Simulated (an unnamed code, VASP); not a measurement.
**Two plane-wave programs on NiH**

File INCAR:

```
PREC = Accurate ; ENCUT = 520
EDIFF = 1E-6 ; ISMEAR = 0
SIGMA = 0.15 ; LREAL = F
LASPH = T ; NELM = 100
ALGO = Normal ; ISIF = 2
LWAVE = F ; LCHARG = F
GGA = PS ; NBANDS = 12
```

File KPOINTS:

```
Automatic mesh
0
Gamma
  22 22 22
```

The input POSCAR:

```
NiH
1.0
    0.0000000000      1.8386712457      1.8386712457
    1.8386712457      0.0000000000      1.8386712457
    1.8386712457      1.8386712457      0.0000000000
Ni H
1 1
Direct
    0.0000000000      0.0000000000      0.0000000000
    0.5000000000      0.5000000000      0.5000000000
```

Input for the unnamed code:

```yaml
crystal:
  lattice:
    - [0.0, 1.8386712457, 1.8386712457]
    - [1.8386712457, 0.0, 1.8386712457]
    - [1.8386712457, 1.8386712457, 0.0]
  atoms:
    - { symbol: Ni, position: [0.0, 0.0, 0.0] }
    - { symbol: H, position: [0.5, 0.5, 0.5] }
basis:
  ecutwfc: 420
kpoints:
  mp_grid: { grid: [22, 22, 22] }
hamiltonian:
  xc: pbesol
scf:
  occupations: { method: gaussian, width: 0.15 }
output:
  forces: true
  stress: true
  eigenvalues: true
```

The cell comes from a database or a generator and needn't be the stable form of this composition.

Alike in both runs: task single point; functional PBEsol; k mesh 22 × 22 × 22; occupations gaussian, width 0.15 eV; no spin polarisation.

|  | VASP | unnamed code |
| --- | --- | --- |
| version | VASP 6.6.1 | unnamed code |
| potentials or method | VASP PAW PBE potentials, release 64 (Ni, H) | scalar-relativistic, plane waves, PAW |
| plane-wave cutoff (eV) | 520 | 420 |
| valence electrons in the cell | 11 | 19 |

```tsv
	VASP	unnamed code	unnamed code less VASP
gap on the k mesh at the Fermi level (eV)	none	none	-
pressure (GPa)	-1.2	-1.3	-0.07
```

A gap of «none» marks a metal or a gap that the smearing closes. The two sets of potentials don't hold the same shells in valence.

Caveats: the PAW data sets were made with another functional, which shifts forces and pressure a little (VASP). Spin polarisation is off, so any magnetic state and its effect on volume and gap are missing.
